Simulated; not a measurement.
A first try at a formation energy from the elements of AgI and its elements, using the program's Python interface.

The script, `run_formation.py`:
```python
"""Is AgI bound against its elements, after relaxing cells and atoms."""

from collections import Counter
import warnings

import dft as az
import numpy as np
import pandas as pd

PHASES = {
    "AgI": (
        [[0.0, 3.2365, 3.2365], [3.2365, 0.0, 3.2365], [3.2365, 3.2365, 0.0]],
        [
            ("Ag", [0.0, 0.0, 0.0]),
            ("I", [0.25, 0.25, 0.25]),
        ],
    ),
    "Ag": (
        [[0.0, 2.04275, 2.04275], [2.04275, 0.0, 2.04275], [2.04275, 2.04275, 0.0]],
        [
            ("Ag", [0.0, 0.0, 0.0]),
        ],
    ),
    "I": (
        [[3.635035, -2.39502, 0.0], [3.635035, 2.39502, 0.0], [0.0, 0.0, 9.79344]],
        [
            ("I", [0.8507, 0.1493, 0.8844]),
            ("I", [0.3507, 0.6493, 0.6156]),
            ("I", [0.1493, 0.8507, 0.1156]),
            ("I", [0.6493, 0.3507, 0.3844]),
        ],
    ),
}


def build(vectors, sites):
    crystal = az.Crystal(lattice=az.Lattice.of(vectors))
    for symbol, position in sites:
        crystal = crystal.atom(symbol, position)
    return crystal


def ground_state(name, crystal):
    calc = crystal.calculation()
    calc = calc.basis(550)
    calc = calc.functional("pbesol")
    calc = calc.kpoints(spacing=0.3)
    calc = calc.occupations("cold", width=0.05)
    calc = calc.stress()
    if name in {"Ag", "I"}:
        calc = calc.functional("lda")
    calc = calc.relax(force_tolerance=0.03, max_steps=30, cell=True)
    return calc.run(threads=1, pin="off")


def counts(outcome):
    return Counter(site.symbol for site in outcome.lattice.sites)

def formation_energy(outcome, mu):
    n = counts(outcome)
    return (outcome.report["energy_sigma0_ev"] - sum(k * mu[element] for element, k in n.items())) / sum(n.values())


def volume_per_atom(outcome):
    return abs(np.linalg.det(outcome.lattice.cell_ang)) / len(outcome.lattice.sites)

warnings.simplefilter("ignore", az.DeckWarning)

phases = {name: build(*cell) for name, cell in PHASES.items()}

done = {}
for name, crystal in phases.items():
    done[name] = ground_state(name, crystal)
    print(f"{name}: {done[name].report['energy_sigma0_ev']:.4f} eV, {len(done[name].lattice.sites)} atoms")

# chemical potentials of the elements at zero temperature
references = {"Ag": "Ag", "I": "I"}
mu = {element: done[name].report["energy_sigma0_ev"] / len(done[name].lattice.sites) for element, name in references.items()}

target = done["AgI"]
heat = formation_energy(target, mu)
rows = [(name, len(o.lattice.sites), volume_per_atom(o), formation_energy(o, mu)) for name, o in done.items()]
print(pd.DataFrame(rows, columns=["phase", "atoms", "V (A^3/atom)", "E_form (eV/atom)"]).round(4).to_string(index=False))
```

```console
$ python run_formation.py
AgI: -14954.9213 eV, 2 atoms
Ag: -7458.1738 eV, 1 atoms
I: -29423.4422 eV, 4 atoms
phase  atoms  V (A^3/atom)  E_form (eV/atom)
  AgI      2       33.5556          -70.4435
   Ag      1       15.9953            0.0000
    I      4       36.8160            0.0000
```

No error stopped it. What is wrong with the input all the same?

The fault: the reference phases are run under another functional than the compound. Mended:

```diff
--- before
+++ after
@@ -49,4 +49,2 @@
     calc = calc.stress()
-    if name in {"Ag", "I"}:
-        calc = calc.functional("lda")
     calc = calc.relax(force_tolerance=0.03, max_steps=30, cell=True)
```

With that change:

`python run_formation.py` gives:
```text
AgI: -14954.9213 eV, 2 atoms
Ag: -7522.2681 eV, 1 atoms
I: -29729.1555 eV, 4 atoms
phase  atoms  V (A^3/atom)  E_form (eV/atom)
  AgI      2       33.5556           -0.1822
   Ag      1       16.6324            0.0000
    I      4       39.6791            0.0000
```

Absolute energies stand on the zero of these potentials, so only differences at equal settings mean something. For the metals among these phases the mesh is modest: differences between phases can be off by up to 40 meV an atom. Of the deposited cell: the entry's cell lengths or inner coordinates differ somewhat from later room-temperature determinations. The cells come from databases of deposited and of computed structures, and not all need be stable phases. The compound is the structure given, not necessarily its lowest; energies are at zero temperature, with no correction for gases. A semilocal functional's error on such energies is often 0.05 to 0.1 eV an atom, and 0.1 to 0.3 eV against gases such as O2 or F2. Wall time of the script: 92 s on 1 thread of Arm Neoverse V2, with other jobs on the host, peak memory 0.66 GiB.
